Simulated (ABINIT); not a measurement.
The system is PIr2.

```
CELL_PARAMETERS angstrom
0.00000 2.76750 2.76750
2.76750 0.00000 2.76750
2.76750 2.76750 0.00000
ATOMIC_POSITIONS crystal
Ir 0.75000 0.75000 0.75000
Ir 0.25000 0.25000 0.25000
P 0.00000 0.00000 0.00000
```

Base run:

* Program: ABINIT 10.8.3 (patched build)
* Functional: BLYP
* Potentials or basis: JTH PAW PBE v2.0
* Cutoff: 544 eV
* k mesh: 8 × 8 × 8
* Occupations: fermi-dirac, width 0.05 eV
* Spin: no spin polarisation

Its results: band gap on the k mesh none (metal or under the smearing width); pressure 22.4 GPa.

Q: After a change of settings the same cell gave: band gap on the k mesh none (metal or under the smearing width); pressure 19.4 GPa. Which change was it?
A. functional from BLYP to LDA-PZ; potentials or basis from JTH PAW PBE v2.0 to JTH PAW LDA v2.0
B. functional from BLYP to rPW86PBE
C. functional from BLYP to LDA; potentials or basis from JTH PAW PBE v2.0 to PseudoDojo NC SR LDA v0.4 stringent; cutoff from 544 eV to 762 eV; valence electrons from 35 to 39
D. functional from BLYP to PBEsol; k mesh from 8 × 8 × 8 to 5 × 5 × 5

A: B.

Caveats: so large a pressure means that the cell lies far from this level's equilibrium, or that cutoff or potentials fall short; the potentials were made for another functional, which shifts forces and pressure; spin-orbit coupling is left out, which moves the levels of the heavy elements.

Run times: 13 timed runs behind this (inputs of 3 atoms) needed 9.5 s to 5.5 min of wall time each (median 1.7 min), on one thread of Arm Neoverse V1. For example: PBE single point (2 runs), 9.5 to 22 s each; LDA-PZ band structure, 1.7 min; rPW86PBE band structure, 2.6 min; PBE band structure (2 runs), 4.6 to 5.5 min each. Each time covers all that its run computed. The hosts were shared with other jobs, which can slow a run.
